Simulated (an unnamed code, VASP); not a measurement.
**CdH2: VASP beside the unnamed code**

```
CELL_PARAMETERS angstrom
0.00000 2.24995 2.24995
2.24995 0.00000 2.24995
2.24995 2.24995 0.00000
ATOMIC_POSITIONS crystal
Cd 0.00000 0.00000 0.00000
H 0.25000 0.25000 0.25000
H 0.75000 0.75000 0.75000
```

Alike in both runs: task relaxation of cell and atoms; functional PBE; k mesh 8 × 8 × 8; occupations gaussian, width 0.1 eV; no spin polarisation.

|  | VASP | unnamed code |
| --- | --- | --- |
| version | VASP 6.6.1 | unnamed code |
| potentials or method | VASP PAW PBE potentials, release 64 (Cd, H) | scalar-relativistic, plane waves, PAW |
| plane-wave cutoff (eV) | 600 | 420 |
| valence electrons in the cell | 14 | 22 |

```tsv
	VASP	unnamed code	unnamed code less VASP
gap on the k mesh at the Fermi level, each at its own relaxed structure (eV)	none	none	-
relaxed volume (Å³/atom)	11.09	11.05	-0.043
relaxed cell length with the largest relative difference (Å)	3.610	3.606	-0.0047
energy change over the relaxation (meV/atom)	-396	-378	+17.9
```

A gap of «none» marks a metal or a gap that the smearing closes. The two sets of potentials don't hold the same shells in valence.

Caveats: the volume moved by over 15 % (VASP).

Run times:

- unnamed code: 4 s of wall time on 2 threads of an Arm Neoverse V2, started by `dft run input.yaml --threads 2 --pin off --max-ram 5120MiB --backend cpu --events-out ev --progress --plain --runs-dir out`.

Each run was timed once on a host shared with other jobs, which can slow it. The unnamed code's time covers its whole relaxation, of 9 steps. The unnamed code was a development build.
